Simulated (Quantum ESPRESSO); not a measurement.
# DyN (Fm-3m) in Quantum ESPRESSO: equation of state

Aim: energy against volume of DyN in PBE, for its equilibrium volume and stiffness.

Program: Quantum ESPRESSO 7.5. These are calculated values, not measurements. Logs are shortened: lines on timing, memory, paths and dates and some standing lists are left out, and cuts for length are marked.

## (1) The crystal as given

The structure is cubic, space group Fm-3m (No. 225). Conventional cell: a = 4.905 Å, b = 4.905 Å, c = 4.905 Å, α = 90.00°, β = 90.00°, γ = 90.00°. Around Dy (site symmetry m-3m) lie 6 N at 2.45 Å. N (site symmetry m-3m) is surrounded by 6 Dy at 2.45 Å.

## (2) Single point, PBE, collinear spin, ferromagnetic start, 13.87 Å³/atom

pw.in

```
&CONTROL
  calculation = 'scf'
  prefix = 'pwscf'
  outdir = './tmp'
  pseudo_dir = './pseudo'
  tprnfor = .true.
  tstress = .true.
  disk_io = 'nowf'
/
&SYSTEM
  ibrav = 0
  nat = 2
  ntyp = 2
  ecutwfc = 60
  ecutrho = 480
  nbnd = 22
  occupations = 'smearing'
  smearing = 'fd'
  degauss = 0.00367493
  nspin = 2
  starting_magnetization(1) = 0.25
  starting_magnetization(2) = 0
/
&ELECTRONS
  conv_thr = 4d-10
  electron_maxstep = 120
  mixing_beta = 0.3
/
ATOMIC_SPECIES
Dy   162.5000 Dy.paw.z_20.atompaw.wentzcovitch.v1.2.upf
N     14.0070 N.pbe-n-radius_5.UPF
CELL_PARAMETERS angstrom
   0.0000000000    2.4024349316    2.4024349316
   2.4024349316    0.0000000000    2.4024349316
   2.4024349316    2.4024349316    0.0000000000
ATOMIC_POSITIONS crystal
Dy     0.0000000000    0.0000000000    0.0000000000
N      0.5000000000    0.5000000000    0.5000000000
K_POINTS automatic
9 9 9 0 0 0
```

Potentials or basis: SSSP 1.3 efficiency PBE.

The run is started by

```sh
$ OMP_NUM_THREADS=1 pw.x -in pw.in > pw.out
```

pw.out:

```text
This program is part of the open-source Quantum ESPRESSO suite
     for quantum simulation of materials; please cite
         "P. Giannozzi et al., J. Phys.:Condens. Matter 21 395502 (2009);
         "P. Giannozzi et al., J. Phys.:Condens. Matter 29 465901 (2017);
         "P. Giannozzi et al., J. Chem. Phys. 152 154105 (2020);
     in publications or presentations arising from this work. More details at

     file Dy.paw.z_20.atompaw.wentzcovitch.v1.2.upf: wavefunction(s)  6S 0P 5D 0D 4F 0F renormalized
     Message from routine setup:
     using ibrav=0 with symmetry is DISCOURAGED, use correct ibrav instead

     G-vector sticks info
     --------------------
     sticks:   dense  smooth     PW     G-vecs:    dense   smooth      PW
     Sum        1369     673    211                33223    11791    2085

     Using Slab Decomposition

     bravais-lattice index     =            0
     lattice parameter (alat)  =       6.4205  a.u.
     unit-cell volume          =     187.1464 (a.u.)^3
     number of atoms/cell      =            2
     number of atomic types    =            2
     number of electrons       =        25.00
     number of Kohn-Sham states=           22
     kinetic-energy cutoff     =      60.0000  Ry
     charge density cutoff     =     480.0000  Ry
     scf convergence threshold =      4.0E-10
     mixing beta               =       0.3000
     number of iterations used =            8  plain     mixing
     Exchange-correlation= PBE
                           (   1   4   3   4   0   0   0)

     celldm(1)=   6.420450  celldm(2)=   0.000000  celldm(3)=   0.000000
     celldm(4)=   0.000000  celldm(5)=   0.000000  celldm(6)=   0.000000

     crystal axes: (cart. coord. in units of alat)
               a(1) = (   0.000000   0.707107   0.707107 )
               a(2) = (   0.707107   0.000000   0.707107 )
               a(3) = (   0.707107   0.707107   0.000000 )

     reciprocal axes: (cart. coord. in units 2 pi/alat)
               b(1) = ( -0.707107  0.707107  0.707107 )
               b(2) = (  0.707107 -0.707107  0.707107 )
               b(3) = (  0.707107  0.707107 -0.707107 )

     PseudoPot. # 1 for Dy read from file:
     Dy.paw.z_20.atompaw.wentzcovitch.v1.2.upf
     Pseudo is Projector augmented-wave + core cor, Zval = 20.0
     Generated using ATOMPAW code
     Shape of augmentation charge: BESSEL
     Using radial grid of 1112 points,  8 beta functions with:
                l(1) =   0
                l(2) =   0
                l(3) =   1
                l(4) =   1
                l(5) =   2
                l(6) =   2
                l(7) =   3
                l(8) =   3
     Q(r) pseudized with 0 coefficients

     PseudoPot. # 2 for N  read from file:
     N.pbe-n-radius_5.UPF
     Pseudo is Ultrasoft + core correction, Zval =  5.0
     Generated using "atomic" code by A. Dal Corso  v.5.1
     Using radial grid of 1085 points,  4 beta functions with:
                l(1) =   0
                l(2) =   0
                l(3) =   1
                l(4) =   1
     Q(r) pseudized with 0 coefficients

     atomic species   valence    mass     pseudopotential
     Dy               20.00   162.50000     Dy( 1.00)
     N                 5.00    14.00700     N ( 1.00)

     Starting magnetic structure
     atomic species   magnetization
     Dy              0.250
     N               0.000

     48 Sym. Ops., with inversion, found

   Cartesian axes

     site n.     atom                  positions (alat units)
         1        Dy     tau(   1) = (   0.0000000   0.0000000   0.0000000  )
         2        N      tau(   2) = (   0.7071068   0.7071068   0.7071068  )

     number of k points=    35  Fermi-Dirac smearing, width (Ry)=  0.0037
                       cart. coord. in units 2pi/alat
        k(    1) = (   0.0000000   0.0000000   0.0000000), wk =   0.0013717
        k(    2) = (   0.0785674   0.0785674  -0.0785674), wk =   0.0109739
        k(    3) = (   0.1571348   0.1571348  -0.1571348), wk =   0.0109739
        k(    4) = (   0.2357023   0.2357023  -0.2357023), wk =   0.0109739
        k(    5) = (   0.3142697   0.3142697  -0.3142697), wk =   0.0109739
        k(    6) = (   0.1571348   0.0000000  -0.0000000), wk =   0.0082305
[... 27 lines left out ...]
        k(   34) = (  -0.0000000  -0.4714045   0.6285394), wk =   0.0329218
        k(   35) = (  -0.0785674  -0.3928371   0.7071068), wk =   0.0329218

     Dense  grid:    33223 G-vectors     FFT dimensions: (  45,  45,  45)

     Smooth grid:    11791 G-vectors     FFT dimensions: (  32,  32,  32)

     Generating pointlists ...
     new r_m :   0.2917 (alat units)  1.8727 (a.u.) for type    1
     new r_m :   0.2917 (alat units)  1.8727 (a.u.) for type    2

     Initial potential from superposition of free atoms

     starting charge      24.9962, renormalised to      25.0000
     Starting wfcs are   36 randomized atomic wfcs

     Self-consistent Calculation

     iteration #  1     ecut=    60.00 Ry     beta= 0.30
     Davidson diagonalization with overlap
     ethr =  1.00E-02,  avg # of iterations =  5.6

     total energy              =    -797.43165146 Ry
     estimated scf accuracy    <       0.83809755 Ry

     total magnetization       =     5.14 Bohr mag/cell
     absolute magnetization    =     5.25 Bohr mag/cell
[... 208 lines left out ...]
     total magnetization       =     5.03 Bohr mag/cell
     absolute magnetization    =     5.04 Bohr mag/cell

     iteration # 23     ecut=    60.00 Ry     beta= 0.30
     Davidson diagonalization with overlap
     ethr =  3.36E-12,  avg # of iterations =  1.9

     Magnetic moment per site  (integrated on atomic sphere of radius R)
     atom   1 (R=0.292)  charge= 16.4056  magn=  4.8980
     atom   2 (R=0.292)  charge=  5.2203  magn=  0.0630

     End of self-consistent calculation

 ------ SPIN UP ------------

          k = 0.0000 0.0000 0.0000 (  1459 PWs)   bands (ev):

   -30.0456  -5.2279  -5.2279  -5.2279   2.7486  12.7544  12.7544  12.7544
    12.9649  12.9649  12.9649  13.6482  16.5523  16.5523  16.5523  19.3096
    19.3096  19.3096  20.3715  21.5428  21.5428  28.0619

          k = 0.0786 0.0786-0.0786 (  1450 PWs)   bands (ev):

   -30.0337  -5.4114  -5.2400  -5.2400   3.0060  12.7042  12.7683  12.7683
    12.9456  12.9456  12.9655  13.6578  15.7471  16.0295  16.0295  19.4950
    19.6726  19.6726  21.1273  22.2733  22.2733  28.8891
[... 193 lines left out ...]
          k =-0.0786-0.3928 0.7071 (  1472 PWs)   bands (ev):

   -29.9111  -6.0530  -5.8778  -5.6570   3.8520  12.5048  12.8042  12.8183
    13.1056  13.1345  13.2063  13.8437  13.9285  14.5228  14.6510  19.8368
    21.1019  24.2400  24.8445  25.9455  28.9221  30.2544

 ------ SPIN DOWN ----------

          k = 0.0000 0.0000 0.0000 (  1459 PWs)   bands (ev):

   -27.9087  -3.6670  -3.6670  -3.6670   2.9217  15.0733  15.0733  15.0733
    16.1058  17.6114  17.6114  17.6114  18.0281  18.0281  18.0281  19.7749
    19.7749  19.7749  20.6115  22.2211  22.2211  28.1891

          k = 0.0786 0.0786-0.0786 (  1450 PWs)   bands (ev):

   -27.8944  -3.8976  -3.6804  -3.6804   3.2154  14.6582  14.9150  14.9150
    16.1097  17.5561  17.5561  17.5585  17.6125  17.6780  17.6780  19.9906
    20.1794  20.1794  21.3713  22.9549  22.9549  29.0428
[... 193 lines left out ...]
          k =-0.0786-0.3928 0.7071 (  1472 PWs)   bands (ev):

   -27.7478  -4.6384  -4.4225  -4.1813   4.0712  13.6161  14.7064  14.8017
    16.4125  16.7213  16.7272  16.8497  17.3509  17.3677  17.6719  20.3519
    21.5780  24.9596  25.5743  26.7432  29.4259  30.7902

     the Fermi energy is    16.7876 ev

!    total energy              =    -797.68938771 Ry
     estimated scf accuracy    <          8.9E-11 Ry
     smearing contrib. (-TS)   =      -0.00466057 Ry
     internal energy E=F+TS    =    -797.68472714 Ry

     The total energy is F=E-TS. E is the sum of the following terms:
     one-electron contribution =    -124.97707618 Ry
     hartree contribution      =      79.42207210 Ry
     xc contribution           =     -33.64151269 Ry
     ewald contribution        =    -238.60568910 Ry
     one-center paw contrib.   =    -479.88252127 Ry

     total magnetization       =     5.03 Bohr mag/cell
     absolute magnetization    =     5.04 Bohr mag/cell

     convergence has been achieved in  23 iterations

     Forces acting on atoms (cartesian axes, Ry/au):

     atom    1 type  1   force =    -0.00000000   -0.00000000    0.00000000
     atom    2 type  2   force =    -0.00000000    0.00000000    0.00000000

     Total force =     0.000000     Total SCF correction =     0.000000

     Computing stress (Cartesian axis) and pressure

          total   stress  (Ry/bohr**3)                   (kbar)     P=       84.24
   0.00057264  -0.00000000  -0.00000000           84.24       -0.00       -0.00
  -0.00000000   0.00057264  -0.00000000           -0.00       84.24       -0.00
  -0.00000000  -0.00000000   0.00057264           -0.00       -0.00       84.24

=------------------------------------------------------------------------------=
   JOB DONE.
=------------------------------------------------------------------------------=
```

It took 2 min on 1 thread of Arm Neoverse V1, shared host; peak memory 0.4 GiB.

What came out:

```yaml
Free_energy: -10853.1170 eV
Pressure: 8.4 GPa
Band_gap_on_the_k_mesh: none (metal or under the smearing width)
Net_moment: 5.03 μB per cell
Absolute_moment: 5.04 μB per cell
Site_moments: Dy +4.90; N +0.06 μB
Valence_electrons_inside_the_program's_atomic_spheres: Dy 16.41; N 5.22
```

Caveat: the magnetic or orbital state may not be the lowest; spin-orbit coupling is left out, which moves the levels of the heavy elements; without U or exact exchange the f levels are misplaced, which can close gaps and shift moments and volumes.

## (3) Single point, PBE, collinear spin, ferromagnetic start, 14.16 Å³/atom

pw.in, as its differences from that of step 2:

```diff
@@ -32,5 +32,5 @@
 CELL_PARAMETERS angstrom
-   0.0000000000    2.4024349316    2.4024349316
-   2.4024349316    0.0000000000    2.4024349316
-   2.4024349316    2.4024349316    0.0000000000
+   0.0000000000    2.4193540449    2.4193540449
+   2.4193540449    0.0000000000    2.4193540449
+   2.4193540449    2.4193540449    0.0000000000
 ATOMIC_POSITIONS crystal
```

Potentials or basis: SSSP 1.3 efficiency PBE.

The run is started by

```sh
$ OMP_NUM_THREADS=1 pw.x -in pw.in > pw.out
```

It took 1.8 min on 1 thread of Arm Neoverse V1, shared host; peak memory 0.41 GiB.

It converged, with:

```
Free energy                                           : -10853.1419 eV
Pressure                                              : 4.7 GPa
Band gap on the k mesh                                : none (metal or under the smearing width)
Net moment                                            : 5.03 μB per cell
Absolute moment                                       : 5.04 μB per cell
Site moments                                          : Dy +4.89; N +0.06 μB
Valence electrons inside the program's atomic spheres : Dy 16.45; N 5.23
```

Caveat: the magnetic or orbital state may not be the lowest; spin-orbit coupling is left out, which moves the levels of the heavy elements; without U or exact exchange the f levels are misplaced, which can close gaps and shift moments and volumes.

(Continued in part 2 of 2.)
